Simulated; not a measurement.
# CaHg2: biaxial strain in the a-b plane

One table from this session's results is given with a row withheld; the runs are named, their logs left out.

Method: DFT PBEsol, scalar-relativistic, plane waves, PAW.

2 further runs of the same task are left out: 2 set aside as unsound or not needed.

## Starting point

The structure is hexagonal, space group P6/mmm (No. 191). Conventional cell: a = 4.902 Å, b = 4.902 Å, c = 3.503 Å, α = 90.00°, β = 90.00°, γ = 120.00°. Around Ca (site symmetry 6/mmm) lie 12 Hg at 3.33 Å and 2 Ca at 3.50 Å. Hg (site symmetry -6m2) has 3 Hg at 2.83 Å as nearest neighbours.

Coordinates:

```
Ca Hg
1.0
     4.90204    0.00000    0.00000
    -2.45102    4.24529    0.00000
     0.00000    0.00000    3.50343
Ca Hg
1 2
Direct
  0.00000 0.00000 0.00000
  0.33333 0.66667 0.50000
  0.66667 0.33333 0.50000
```

It goes back to an entry of the Materials Project, which need not be the stable form.

This cell was relaxed beforehand with the same method: volume 24.30 Å³/atom, gap on the mesh none (metal).

The unstrained cell was computed beforehand with the same settings: E(σ→0) = -29131.4143 eV for 3 atoms, gap none (metal).

Set-up of the first run:

input.yaml reads:

```yaml
crystal:
  lattice:
    - [4.8530208354, 0.0, 0.0]
    - [-2.4265104177, 4.2028393286, 0.0]
    - [0.0, 0.0, 3.5244494967]
  atoms:
    - { symbol: Ca, position: [0.0, 0.0, 0.0] }
    - { symbol: Hg, position: [0.3333333333, 0.6666666667, 0.5] }
    - { symbol: Hg, position: [0.6666666667, 0.3333333333, 0.5] }
basis:
  ecutwfc: 420
kpoints:
  mp_grid: { grid: [12, 12, 12] }
hamiltonian:
  xc: pbesol
scf:
  occupations: { method: gaussian, width: 0.1 }
output:
  forces: true
  stress: true
  eigenvalues: true
relax:
  adjacent_minimum: "off"
  f_tol: 0.008
  max_steps: 40
  cell: { stress_tol: 0.05, fix: [a, b, gamma] }
```

Steps of the session up to this table: At -1.0 %; At +1.0 %; The cell strained by -2.0 %; Strain +2.0 %; Strain -3.0 %; The cell strained by +3.0 %.

One table of the session follows, with a row left open; its other results are not shown here.

It belongs to the step «Energy and stress against strain (a metal throughout)». Lengths are those of the vectors of the cell that was run; stresses in GPa:

| strain (%) | ΔE (meV/atom) | a (Å) | b (Å) | c (Å) |
| --- | --- | --- | --- | --- |
| -3.0 | 24.0 | 4.755 | 4.755 | 3.589 |
| -2.0 | 10.3 | 4.804 | 4.804 | 3.551 |
| -1.0 | 2.4 | 4.853 | 4.853 | 3.524 |
| +0.0 | 0.0 | 4.902 | 4.902 | 3.503 |
| +1.0 | ? | ? | ? | ? |
| +2.0 | 9.0 | 5.000 | 5.000 | 3.464 |
| +3.0 | 19.7 | 5.049 | 5.049 | 3.445 |

**Question.** Estimate the row for strain (%) = +1.0.

Worked estimate for «ΔE (meV/atom)». A straight line through the neighbours (0.0, 0.0) and (2.0, 9.0) gives 0.0 + (9.0 − 0.0) × (1.0 − 0.0) / (2.0 − 0.0) = 4.5; a parabola fitted to 4 rows on both sides gives 2.3.

The run gave: ΔE (meV/atom): 2.3; a (Å): 4.951; b (Å): 4.951; c (Å): 3.482. In «ΔE (meV/atom)» the line misses by +2.2 and the parabola by 0.0.

ΔE is over the unstrained cell. Stress in GPa, positive in compression, on the Cartesian axes of the input. 

Wall-clock times with 3 atoms in the input: PBEsol single point, 15 s; PBEsol cell relaxation (7 runs), 34 to 79 s each. They ran on one thread (processor not recorded). This isn't a like-for-like benchmark. The program was a development build.
